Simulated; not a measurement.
# CaFe2As2 (Fmmm): further runs, part 2 of 2

The steps go on from the part before.

### Step 3. Single point, PBEsol, collinear spin, ferromagnetic start

File input.yaml:

```yaml
crystal:
  lattice:
    - [0.0, 2.7476037344, 5.9011939204]
    - [2.7440008356, 0.0, 5.9011939204]
    - [2.7440008356, 2.7476037344, 0.0]
  atoms:
    - { symbol: As, position: [0.1237645, 0.1237645, 0.8762355] }
    - { symbol: As, position: [0.8762355, 0.8762355, 0.1237645] }
    - { symbol: Fe, position: [0.75, 0.75, 0.75], spin: 3.75 }
    - { symbol: Fe, position: [0.25, 0.25, 0.25], spin: 3.75 }
    - { symbol: Ca, position: [0.5, 0.5, 0.5] }
hamiltonian:
  xc: pbesol
  pseudopotentials: { kind: paw }
magnetization:
  spin_polarized: true
  initial_magnetization: 7.5
  spin_locking: { lock_magnetization: hard }
kpoints:
  mp_grid: { grid: [6, 6, 6] }
scf:
  occupations: { method: fermi_dirac, width: 0.05 }
  lower_state_search: "off"
output:
  forces: true
  stress: true
  eigenvalues: true
```

Potentials or basis: built-in PAW.

The run is started by

```bash
$ dft run input.yaml --threads 2 --pin off --max-ram 5632MiB --backend cpu --events-out ev --progress --plain --runs-dir out
```

Log:

```text
Warning: output.stress: scf.convergence.dr2_threshold = 1e-7 eV (the SCF's general default) is looser than the 5e-10 eV advised for a printed stress (1e-10 eV for each atom of the cell: 5). What an SCF threshold leaves in a stress goes as its square root, and in the free energy as the threshold itself, and one threshold admits the most on a small cell: of the crystals measured, under no hybrid functional and no lock of the moments, on runs that ended without the residual-converged pass, on stresses that held no estimate of that error, the worst erred by over 100 MPa in a component at 1e-7 eV an atom and by under 5 at 1e-10. Set scf.convergence.dr2_threshold to 5e-10 eV or tighter. The threshold is an SCF's pass mark: one that does not reach it within its budget of iterations ends unconverged, or closes short of it on a stop that the run arms, and scf.convergence.dr2_threshold's page says what that costs each kind of run
Warning: RAYON_NUM_THREADS=2 ignored (pool sized by the plan → 2); use --threads N
Engine: dft, x86_64-unknown-linux-gnu
Pseudopotentials: kind: paw
[... 83 lines left out ...]
        0.000000       0.000000       3.218904
  P = ⅓ Tr σ = 1.6036 GPa (16.036 kbar)
--- Band table (eV; the first three rows and the last of 92) ---
  k-point 0 ↑: bands = ["-76.5389", "-76.5227", "-42.8208", "-42.8034", "-42.7037", "-42.7030", "-42.6239", "-42.6219", "-28.1386", "-22.8021", "-22.7927", "-22.7924", "-22.7856", "-22.7854", "-22.7793", "-22.7407", "-22.7401", "-22.7294", "-22.7282", "-9.2566", "-9.2508", "-9.2507", "-0.3389", "1.6742", "5.9245", "7.7238", "7.8197", "7.8226", "8.3450", "9.1922", "9.1986", "9.3505", "9.4959", "10.0562", "10.8945", "10.9993", "11.0056", "13.1167", "13.1171", "13.2530", "14.5445", "15.0350", "16.2397", "16.5109", "16.8348", "16.8910", "17.2774", "17.2778"]
  k-point 1 ↑: bands = ["-76.5378", "-76.5238", "-42.8196", "-42.8045", "-42.6986", "-42.6977", "-42.6295", "-42.6274", "-28.1370", "-22.8020", "-22.7928", "-22.7925", "-22.7858", "-22.7855", "-22.7791", "-22.7403", "-22.7397", "-22.7295", "-22.7284", "-9.2816", "-9.2522", "-9.2476", "-0.1283", "1.6472", "6.2028", "7.5868", "7.8633", "7.8672", "8.4679", "8.9222", "9.0731", "9.3588", "9.5215", "9.9396", "10.3021", "10.3192", "11.6604", "11.7054", "12.9208", "14.0490", "14.5779", "15.7805", "16.0593", "16.8165", "16.9268", "17.2436", "17.6109", "18.4941"]
  k-point 2 ↑: bands = ["-76.5348", "-76.5267", "-42.8164", "-42.8077", "-42.6845", "-42.6830", "-42.6445", "-42.6425", "-28.1339", "-22.8017", "-22.7930", "-22.7925", "-22.7861", "-22.7855", "-22.7788", "-22.7396", "-22.7389", "-22.7296", "-22.7287", "-9.3422", "-9.2434", "-9.2412", "0.3851", "1.5596", "6.7502", "7.0852", "8.0180", "8.0333", "8.2931", "8.7494", "8.7964", "9.2416", "9.5466", "9.6243", "9.7647", "9.7668", "11.1593", "12.0838", "13.0247", "13.3601", "15.0304", "15.7855", "15.9931", "16.5907", "17.0846", "17.2048", "18.6914", "18.8088"]
  k-point 45 ↓: bands = ["-73.0639", "-73.0456", "-39.3659", "-39.3450", "-39.3378", "-39.3374", "-39.2444", "-39.2432", "-28.0494", "-22.7532", "-22.7407", "-22.7405", "-22.7341", "-22.7338", "-22.7310", "-22.6919", "-22.6897", "-22.6837", "-22.6835", "-9.1886", "-9.1350", "-9.1347", "0.8104", "0.9051", "7.9923", "9.1986", "9.6687", "9.6703", "10.3575", "10.3601", "10.6468", "11.6524", "11.8836", "13.0995", "13.1019", "13.2402", "13.4153", "13.8211", "14.5772", "15.1501", "15.1570", "15.9982", "16.7461", "17.1513", "17.6724", "17.9528", "17.9729", "18.2131"]
```

Run time: 14 s. Hardware: 2 threads of Intel Xeon Platinum 8375C at 2.90GHz (Ice Lake), shared host; peak memory 0.65 GiB.

What came out:

| Property | Result |
| --- | --- |
| Free energy | -20318.7565 eV |
| Pressure | 1.6 GPa |
| Largest force | 0.327 eV/Å |
| Net moment | 7.50 μB per cell |
| Absolute moment | 7.53 μB per cell |
| Site moments | As +0.19; Fe +3.07; Ca +0.14 μB |

Forces in eV/Å, atoms in the order of the input:
```
As   0.000  0.000 -0.327
As   0.000  0.000  0.327
Fe   0.000  0.000  0.000
Fe   0.000  0.000  0.000
Ca   0.000  0.000  0.000
```

Caveat: the total moment is fixed, so each spin has its own Fermi level; only a ferromagnetic start was run, and an antiferromagnetic order may lie lower in energy; the PAW data sets come from PBE, with cores solved anew for the run's functional, which leaves a small shift of forces and pressure; the thresholds are loose for stress.

### Step 4. Single point, PBEsol, collinear spin, ferromagnetic start

input.yaml, as its differences from that of step 3:

```diff
@@ -8,4 +8,4 @@
     - { symbol: As, position: [0.8762355, 0.8762355, 0.1237645] }
-    - { symbol: Fe, position: [0.75, 0.75, 0.75], spin: 3.75 }
-    - { symbol: Fe, position: [0.25, 0.25, 0.25], spin: 3.75 }
+    - { symbol: Fe, position: [0.75, 0.75, 0.75], spin: 4.5 }
+    - { symbol: Fe, position: [0.25, 0.25, 0.25], spin: 4.5 }
     - { symbol: Ca, position: [0.5, 0.5, 0.5] }
@@ -16,3 +16,3 @@
   spin_polarized: true
-  initial_magnetization: 7.5
+  initial_magnetization: 9.0
   spin_locking: { lock_magnetization: hard }
@@ -27 +27,5 @@
   eigenvalues: true
+  write_density: true
+  write_potential: true
+  elf: true
+  volumetric_format: npy
```

The run is started by

```bash
$ dft run input.yaml --threads 2 --pin off --max-ram 5632MiB --backend cpu --events-out ev --progress --plain --runs-dir out
```

Run time: 15 s. Hardware: 2 threads of Intel Xeon Platinum 8375C at 2.90GHz (Ice Lake), shared host; peak memory 0.67 GiB.

Results (log left out):

| Property | Result |
| --- | --- |
| Free energy | -20316.7367 eV |
| Pressure | 7.1 GPa |
| Largest force | 0.428 eV/Å |
| Net moment | 9.00 μB per cell |
| Absolute moment | 9.00 μB per cell |
| Site moments | As +0.31; Fe +3.33; Ca +0.31 μB |

Forces on the atoms (eV/Å):
```
As   0.000  0.000 -0.428
As   0.000  0.000  0.428
Fe   0.000  0.000  0.000
Fe   0.000  0.000  0.000
Ca   0.000  0.000  0.000
```

Stress tensor (GPa, compression positive):
```
 5.28  0.00  0.00
 0.00  5.21  0.00
 0.00  0.00 10.71
```

Caveat: the total moment is fixed, so each spin has its own Fermi level; only a ferromagnetic start was run, and an antiferromagnetic order may lie lower in energy; the PAW data sets come from PBE, with cores solved anew for the run's functional, which leaves a small shift of forces and pressure; the thresholds are loose for stress.

### Step 5. Single point, PBEsol, collinear spin, ferromagnetic start

File input.yaml:

```yaml
crystal:
  lattice:
    - [0.0, 2.7476037344, 5.9011939204]
    - [2.7440008356, 0.0, 5.9011939204]
    - [2.7440008356, 2.7476037344, 0.0]
  atoms:
    - { symbol: As, position: [0.1237645, 0.1237645, 0.8762355] }
    - { symbol: As, position: [0.8762355, 0.8762355, 0.1237645] }
    - { symbol: Fe, position: [0.75, 0.75, 0.75], spin: 6.0 }
    - { symbol: Fe, position: [0.25, 0.25, 0.25], spin: 6.0 }
    - { symbol: Ca, position: [0.5, 0.5, 0.5] }
hamiltonian:
  xc: pbesol
  pseudopotentials: { kind: paw }
magnetization:
  spin_polarized: true
  initial_magnetization: 12.0
  spin_locking: { lock_magnetization: hard }
kpoints:
  mp_grid: { grid: [6, 6, 6] }
scf:
  occupations: { method: fermi_dirac, width: 0.05 }
  lower_state_search: "off"
output:
  forces: true
  stress: true
  eigenvalues: true
```

The run is started by

```bash
$ dft run input.yaml --threads 2 --pin off --max-ram 5632MiB --backend cpu --events-out ev --progress --plain --runs-dir out
```

It took 15 s on 2 threads of Intel Xeon Platinum 8375C at 2.90GHz (Ice Lake), shared host; peak memory 0.65 GiB.

It converged, with:

```yaml
Free_energy: -20309.5965 eV
Pressure: 21.2 GPa
Largest_force: 1.867 eV/Å
Net_moment: 12.00 μB per cell
Absolute_moment: 12.00 μB per cell
Site_moments: As +0.52; Fe +3.80; Ca +0.58 μB
```

Forces on the atoms (eV/Å):
```
As   0.000  0.000 -1.867
As   0.000  0.000  1.867
Fe   0.000  0.000  0.000
Fe   0.000  0.000  0.000
Ca   0.000  0.000  0.000
```

Stress tensor (GPa, compression positive):
```
20.40  0.00  0.00
 0.00 20.41  0.00
 0.00  0.00 22.74
```

Caveat: the total moment is fixed, so each spin has its own Fermi level; only a ferromagnetic start was run, and an antiferromagnetic order may lie lower in energy; the PAW data sets come from PBE, with cores solved anew for the run's functional, which leaves a small shift of forces and pressure; forces of over 1 eV/Å show positions far from the minimum, so gaps and moduli don't describe the material at rest; the thresholds are loose for stress.

### Step 6. Summary

| fixed moment (μB) | pressure (GPa) | moment (μB) | largest force (eV/Å) |
| --- | --- | --- | --- |
| 6.0 | -2.9 | 6.00 | 0.14 |
| 7.5 | 1.6 | 7.50 | 0.33 |
| 9.0 | 7.1 | 9.00 | 0.43 |
| 12.0 | 21.2 | 12.00 | 1.87 |

Alike in all rows: task single point; level PBEsol; potentials or basis built-in PAW; spin collinear, ferromagnetic start; cell as given; k mesh 6 × 6 × 6; cutoff (eV) 420; smearing fermi-dirac 0.05 eV.

Caveats: the total moment is fixed, so each spin has its own Fermi level; only a ferromagnetic start was run, and an antiferromagnetic order may lie lower in energy; the PAW data sets come from PBE, with cores solved anew for the run's functional, which leaves a small shift of forces and pressure; the thresholds are loose for stress; forces of over 1 eV/Å show positions far from the minimum, so gaps and moduli don't describe the material at rest (some runs).

Absolute energies hang on the potentials; compare differences alone.
